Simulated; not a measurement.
## Cu2O (Pn-3m), stationary points along a deformation path

The calculation used DFT PBE, scalar-relativistic, plane waves, PAW. The runs took a 420 eV cutoff, a Γ-centred 10×10×10 mesh and Gaussian smearing (0.05 eV). No spin polarisation. Energies are free energies at this smearing, counted from the undisturbed cell; pressure is positive in compression.

The undisturbed cell (relaxed at this level):

```xyz
6
Lattice="4.2982 0.0000 0.0000 0.0000 4.2982 0.0000 0.0000 0.0000 4.2982" Properties=species:S:1:pos:R:3 pbc="T T T"
Cu    1.0746    1.0746    1.0746
Cu    1.0746    3.2237    3.2237
Cu    3.2237    3.2237    1.0746
Cu    3.2237    1.0746    3.2237
O     0.0000    0.0000    0.0000
O     2.1491    2.1491    2.1491
```

At fixed volume and fractional coordinates, lengths along (0.577, 0.577, 0.577) are scaled against those across it; ρ is that ratio over its starting value. V = 13.235 Å³/atom. Δσ is the stress along the axis less the mean stress across it (compression positive).

```csv
ρ,ΔE (meV/atom),Δσ (GPa),space group
0.500,5135.2,378.56,R-3m
0.600,2198.4,213.39,R-3m
0.710,764.5,103.51,R-3m
0.850,126.0,32.40,R-3m
1.000,0.0,0.00,Pn-3m
1.410,189.0,-12.39,R-3m
2.000,458.8,-18.99,R-3m
```

Task: How does the stress give the slope of the energy, and where is the energy stationary?

Result: Along the path d ln(length) is 2/3 d ln ρ on the axis and −1/3 d ln ρ across it, so dE/d ln ρ = −(2/3) V Δσ: the energy falls with ρ where Δσ is positive. Δσ vanishes or changes sign at ρ = 1.000 (Pn-3m), a minimum at 0.0 meV/atom. Pairs of stationary points between two samples would go unseen, and could change a minimum read from distant neighbours into a maximum. At ρ = 1.000 the cell is cubic, where symmetry alone makes the stress isotropic and the slope zero.

Forces appear on the atoms along this scan, and letting them relax would lower the energy and soften the response. The gap closes along the scan, which can put kinks into the curve.

Cost: 7 runs of about 7 core-minutes in all, on Intel Xeon Processor @ 2.50GHz (Skylake/Cascade Lake) (shared hosts).